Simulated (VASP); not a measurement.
# K in VASP: further runs, part 2 of 2

VASP 6.6.1. The steps go on from the part before.

## Step 4: Relaxation of the atoms, RPBE

INCAR reads:

```
ALGO = Normal
DIPOL = 0.5 0.5 0.500
EDIFF = 1E-6
EDIFFG = -0.02
ENCUT = 250
GGA = RP
IBRION = 3
IDIPOL = 3
ISIF = 2
ISMEAR = -1
LASPH = T
LCHARG = F
LDIPOL = T
LREAL = F
LWAVE = F
NBANDS = 19
NELM = 100
NSW = 60
POTIM = 0.2
PREC = Accurate
SIGMA = 0.05
SMASS = 0.4
```

KPOINTS reads:

```
k-points
0
Gamma
  5 5 1
```

POSCAR reads:

```
K
1.0
    4.7968325411      0.0000000000      0.0000000000
    0.0000000000      4.7968325411      0.0000000000
    0.0000000000      0.0000000000     25.1756184540
K
4
Selective dynamics
Direct
    0.5000000000      0.5000000000      0.2979072794  F F F
    0.0000000000      0.0000000000      0.4326357598  F F F
    0.5000000000      0.5000000000      0.5673642402  T T T
    0.0000000000      0.0000000000      0.7020927206  T T T
```

Potentials or basis: VASP PAW PBE potentials, release 64 (K_sv).

The run is started by

```console
$ cat potpaw_PBE.64/K_sv/POTCAR > POTCAR
$ mpirun -np 1 vasp_std > vasp.out
```

OUTCAR:

```text
EDIFF = 1E-6
   EDIFFG = -0.02
   ENCUT = 250
   GGA = RP
   IBRION = 3
   ISIF = 2
   ISMEAR = -1
   LASPH = T
   LREAL = F
   NELM = 100
   NSW = 60
   POTIM = 0.2
   PREC = Accurate

 ion  position               nearest neighbor table
   1  0.500  0.500  0.298-
   2  0.000  0.000  0.433-
   3  0.500  0.500  0.567-
   4  0.000  0.000  0.702-

  LATTYP: Found a simple tetragonal cell.
 ALAT       =     4.7968325411
 C/A-ratio  =     5.2483838529

  Lattice vectors:

 A1 = (   4.7968325411,   0.0000000000,   0.0000000000)
 A2 = (   0.0000000000,   4.7968325411,   0.0000000000)
 A3 = (   0.0000000000,   0.0000000000,  25.1756184540)

Analysis of symmetry for initial positions (statically):
=====================================================================
 Subroutine PRICEL returns:
 Original cell was already a primitive cell.

 Routine SETGRP: Setting up the symmetry group for a
 simple tetragonal supercell.

 Subroutine GETGRP returns: Found 16 space group operations
 (whereof  8 operations were pure point group operations)
 out of a pool of 16 trial point group operations.

The static configuration has the point symmetry C_4v.
 The point group associated with its full space group is D_4h.

Analysis of symmetry for dynamics (positions and initial velocities):
=====================================================================
 Subroutine PRICEL returns:
 Original cell was already a primitive cell.

 Routine SETGRP: Setting up the symmetry group for a
 simple tetragonal supercell.

 Subroutine GETGRP returns: Found 16 space group operations
 (whereof  8 operations were pure point group operations)
 out of a pool of 16 trial point group operations.

The dynamic configuration has the point symmetry C_4v.
[... 145 lines left out ...]
  ---------------------------------------------------
  free energy    TOTEN  =        -3.52113009 eV

  energy without entropy =       -3.50641967  energy(sigma->0) =       -3.51377488

------------------------ aborting loop because EDIFF is reached ----------------------------------------

  FORCE on cell =-STRESS in cart. coord.  units (eV):
  Direction    XX          YY          ZZ          XY          YZ          ZX
  --------------------------------------------------------------------------------------
  -------------------------------------------------------------------------------------
  Total       -0.2878663     -0.2878663     -0.1390633      0.0000000      0.0000000      0.0000000
  in kB       -0.7961815     -0.7961815     -0.3846216      0.0000000      0.0000000      0.0000000
  external PRESSURE =      -0.6589949 kB  Pullay stress =       0.0000000 kB
[... 95 lines left out ...]
  FREE ENERGIE OF THE ION-ELECTRON SYSTEM (eV)
  ---------------------------------------------------
  free  energy   TOTEN  =        -3.5212906050 eV

  energy  without entropy=       -3.5065982765  energy(sigma->0) =       -3.51394444

 dipolmoment           0.000000      0.000000      0.000002 electrons x Angstroem

[... ionic steps 4 to 17 ...]

--------------------------------------- Ionic step       18  -------------------------------------------

 number of electron      35.9999984 magnetization

------------------------ aborting loop because EDIFF is reached ----------------------------------------
[... 71 lines left out ...]
--------------------------------------- Ionic step       20  -------------------------------------------

 number of electron      35.9999983 magnetization

 dipolmoment           0.000000      0.000000     -0.000471 electrons x Angstroem

 Free energy of the ion-electron system (eV)
  ---------------------------------------------------
  ext. energy  EPLUGINS =         0.00000000
  ---------------------------------------------------
  free energy    TOTEN  =        -3.52280891 eV

  energy without entropy =       -3.50832264  energy(sigma->0) =       -3.51556578

 E-fermi :  -1.0268     XC(G=0):  -3.4514

 val. band max:       -1.1234918032   @ k =   0.4000   0.2000   0.0000
 cond. band min:      -0.7970374054   @ k =   0.4000   0.4000   0.0000
 fundamental gap:      0.3264543978
 Fermi energy:        -1.0268448483

 k-point     1 :       0.0000    0.0000    0.0000
  band No.  band energies     occupation
      1     -33.4867      2.00000
      2     -33.4863      2.00000
      3     -33.3080      2.00000
      4     -33.3063      2.00000
      5     -16.9374      2.00000
      6     -16.9369      2.00000
[... 121 lines left out ...]
     18      -0.4023      0.00001
     19       0.1216      0.00000

------------------------ aborting loop because EDIFF is reached ----------------------------------------

 vacuum level on the upper side and lower side of the slab       (xc-potential included)        -0.352        -0.305

  FORCE on cell =-STRESS in cart. coord.  units (eV):
  Direction    XX          YY          ZZ          XY          YZ          ZX
  --------------------------------------------------------------------------------------
  -------------------------------------------------------------------------------------
  Total       -0.2870316     -0.2870316     -0.1324235      0.0000000      0.0000000     -0.0000000
  in kB       -0.7938730     -0.7938730     -0.3662575      0.0000000      0.0000000     -0.0000000
  external PRESSURE =      -0.6513345 kB  Pullay stress =       0.0000000 kB
[... 19 lines left out ...]
  FREE ENERGIE OF THE ION-ELECTRON SYSTEM (eV)
  ---------------------------------------------------
  free  energy   TOTEN  =        -3.5228089149 eV

  energy  without entropy=       -3.5083226448  energy(sigma->0) =       -3.51556578

 reached required accuracy - stopping structural energy minimisation

 vacuum level on the upper side and lower side of the slab         0.799         0.848
```

It took 4.6 min on 1 thread of Intel Xeon Platinum 8259CL at 2.50GHz (Skylake/Cascade Lake), shared host; peak memory 0.31 GiB.

The run converged, but a check on its numbers failed (symmetry, net force, bounds or a known fault of this set-up), so they aren't taken as properties of the slab.

Caveat: the cutoff lies under the usual one of these potentials, so the numbers hold a large basis-set error; the bands computed are all filled at some k points, so no gap is given; the PAW data sets were made with another functional, which shifts forces and pressure a little.

## Step 5: Relaxation of the atoms, RPBE

INCAR reads:

```
SYSTEM = K
PREC = Accurate ; ENCUT = 520
EDIFF = 1E-6 ; ISMEAR = -1
SIGMA = 0.05 ; LREAL = .False.
LASPH = .True. ; NELM = 80
ALGO = Fast ; ISIF = 2
LWAVE = .False. ; LCHARG = .False.
LDIPOL = .True. ; IDIPOL = 3
DIPOL = 0.5 0.5 0.500 ; GGA = RP
IBRION = 2 ; NSW = 60
EDIFFG = -0.005
```

KPOINTS reads:

```
regular mesh
0
Gamma
  5 5 1
  0 0 0
```

POSCAR is that of step 4.

The run is started by

```console
$ cat potpaw_PBE.64/K_sv/POTCAR > POTCAR
$ mpirun -np 1 vasp_std > vasp.out
```

Wall time 19 min (1 thread of Intel Xeon Platinum 8488C (Sapphire Rapids), shared host); peak memory 0.58 GiB.

Results (log left out):

```
Free energy               : -3.5545 eV
Energy gained by relaxing : 0.9 meV/atom
Ionic steps               : 17
Band gap on the k mesh    : none (metal or under the smearing width)
```

Step by step:
```
step  energy change (eV)  largest force (eV/Å)  pressure (GPa)
   1              0.0000                0.0415           -0.01
   2             -0.0001                0.0430           -0.01
   3             -0.0003                0.0431           -0.01
   4             -0.0007                0.0387           -0.01
   5             -0.0013                0.0352           -0.01
   6             -0.0016                0.0260           -0.01
   7             -0.0016                0.0246           -0.01
   8             -0.0016                0.0270           -0.01
   9             -0.0019                0.0258           -0.01
  10             -0.0023                0.0261           -0.02
  11             -0.0022                0.0268           -0.02
  12             -0.0025                0.0262           -0.02
  13             -0.0031                0.0225           -0.03
  14             -0.0032                0.0140           -0.04
  15             -0.0034                0.0118           -0.04
  16             -0.0033                0.0131           -0.03
  17             -0.0036                0.0063           -0.03
```

Final structure:
```xyz
4
Lattice="4.7968 0.0000 0.0000 0.0000 4.7968 0.0000 0.0000 0.0000 25.1756" Properties=species:S:1:pos:R:3 pbc="T T T"
K     2.3984    2.3984    7.5000
K     0.0000    0.0000   10.8919
K     2.3984    2.3984   14.4562
K     0.0000    0.0000   17.8274
```

Levels at points of the mesh, in eV from the Fermi level:
```tsv
k point	band 14	band 15	band 16	band 17	band 18	band 19	band 20	band 21	band 22
(0.00, 0.00, 0.00)	-15.69	-15.69	-15.69	-1.87	-1.45	-0.76	0.06	0.90	1.49
```

Caveat: the PAW data sets were made with another functional, which shifts forces and pressure a little.

## Step 6: Relaxation of the atoms, revPBE

INCAR, as its differences from that of step 5:

```diff
@@ -8,3 +8,3 @@
 LDIPOL = .True. ; IDIPOL = 3
-DIPOL = 0.5 0.5 0.500 ; GGA = RP
+DIPOL = 0.5 0.5 0.500 ; GGA = RE
 IBRION = 2 ; NSW = 60
```

KPOINTS is that of step 5.

POSCAR is that of step 5.

Potentials or basis: VASP PAW PBE potentials, release 64 (K_sv).

The run is started by

```console
$ cat potpaw_PBE.64/K_sv/POTCAR > POTCAR
$ mpirun -np 1 vasp_std > vasp.out
```

Run time: 20 min. Hardware: 1 thread of Intel Xeon Platinum 8488C (Sapphire Rapids), shared host; peak memory 0.58 GiB.

The run converged. Its results:

```yaml
Free_energy: -3.5823 eV
Energy_gained_by_relaxing: 0.7 meV/atom
Ionic_steps: 14
Band_gap_on_the_k_mesh: none (metal or under the smearing width)
```

Step by step:
| step | energy change (eV) | largest force (eV/Å) | pressure (GPa) |
| --- | --- | --- | --- |
| 1 | 0.0000 | 0.0420 | -0.03 |
| 2 | -0.0001 | 0.0437 | -0.03 |
| 3 | -0.0003 | 0.0422 | -0.03 |
| 4 | -0.0008 | 0.0388 | -0.03 |
| 5 | -0.0014 | 0.0342 | -0.02 |
| 6 | -0.0015 | 0.0251 | -0.02 |
| 7 | -0.0016 | 0.0238 | -0.02 |
| 8 | -0.0016 | 0.0277 | -0.02 |
| 9 | -0.0017 | 0.0306 | -0.02 |
| 10 | -0.0019 | 0.0285 | -0.03 |
| 11 | -0.0024 | 0.0253 | -0.03 |
| 12 | -0.0029 | 0.0162 | -0.04 |
| 13 | -0.0025 | 0.0115 | -0.05 |
| 14 | -0.0029 | 0.0089 | -0.04 |

Final structure:
```
CELL_PARAMETERS angstrom
4.79683 0.00000 0.00000
0.00000 4.79683 0.00000
0.00000 0.00000 25.17562
ATOMIC_POSITIONS crystal
K 0.50000 0.50000 0.29791
K 0.00000 0.00000 0.43264
K 0.50000 0.50000 0.57424
K 0.00000 0.00000 0.70822
```

Levels at points of the mesh, in eV from the Fermi level:
```tsv
k point	band 16	band 17	band 18	band 19	band 20	band 21
(0.00, 0.00, 0.00)	-15.68	-1.87	-1.45	-0.76	0.06	0.91
```

Caveat: the PAW data sets were made with another functional, which shifts forces and pressure a little.

## Step 7: Overview

```csv
level,gap on the mesh (eV)
RPBE+D3(BJ),none
RPBE+D4,none
RPBE,none
revPBE,none
```

Alike in all rows: task relaxation of the atoms; potentials or basis VASP PAW PBE potentials, release 64 (K_sv); no spin polarisation; cell atoms relaxed; k mesh 5 × 5 × 1; cutoff (eV) 520; smearing fermi-dirac 0.05 eV.

Caveats: the PAW data sets were made with another functional, which shifts forces and pressure a little.

Absolute energies hang on the potentials; compare differences alone.
